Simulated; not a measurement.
The system is CrPbO3.

```
CELL_PARAMETERS angstrom
3.91706 0.00000 0.00000
0.00000 3.91706 0.00000
0.00000 0.00000 3.91706
ATOMIC_POSITIONS crystal
Pb 0.50000 0.50000 0.50000
Cr 0.00000 0.00000 0.00000
O 0.50000 0.00000 0.00000
O 0.00000 0.50000 0.00000
O 0.00000 0.00000 0.50000
```

The cell is a database's computed one.

- Program: an electronic-structure code
- Task: relaxation of cell and atoms
- Functional: PBEsol
- Potentials or basis: built-in PAW
- Cutoff: 420 eV (not typed: the program's choice for these potentials)
- k mesh: 7 × 7 × 7
- Occupations: fermi-dirac, width 0.05 eV
- Spin: collinear spin, ferromagnetic start
- Starting moments: [0.0, 3.0, 0.0, 0.0, 0.0] μB

At the start: volume 12.02 Å³/atom.

Problem. Where does the relaxation end?

Solution. It ends after 7 steps and the volume is 11.21 Å³/atom (-6.7 %); space group Pm-3m (No. 221, to 0.05 Å); moment 2.00 μB per cell.

Step by step:
```
step  energy change (eV)  largest force (eV/Å)  volume (Å³)
   1              0.0000                0.0000        60.10
   2             -0.1679                0.0000        56.57
   3             -0.1719                0.0000        56.11
   4             -0.1717                0.0000        56.16
   5             -0.1596                0.0000        56.16
   6             -0.1602                0.0000        56.05
   7             -0.1595                0.0000        56.05
```

Final structure:
```xyz
5
Lattice="3.8269 0.0000 0.0000 0.0000 3.8269 0.0000 0.0000 0.0000 3.8269" Properties=species:S:1:pos:R:3 pbc="T T T"
Pb    1.9135    1.9135    1.9135
Cr    0.0000    0.0000    0.0000
O     1.9135    0.0000    0.0000
O     0.0000    1.9135    0.0000
O     0.0000    0.0000    1.9135
```

Caveat: the plane-wave basis is chosen anew once the cell has moved, so the energies of steps on either side of that aren't comparable; the pressure holds a Pulay correction of +0.7 GPa for the finite cutoff; a cell with one magnetic atom can't hold antiferromagnetic order, which such compounds often take; the PAW data sets come from PBE, with cores solved anew for the run's functional, which leaves a small shift of forces and pressure.

Time and hardware: the PBEsol cell relaxation behind this (5 atoms in its input) took 23 s of wall time on 2 threads of Arm Neoverse V1, with a peak memory of 0.39 GiB. Command: `dft run input.yaml --threads 2 --pin off --max-ram 5632MiB --backend cpu --events-out ev --progress --plain --runs-dir out`. The host was shared with other jobs. The program was a development build.
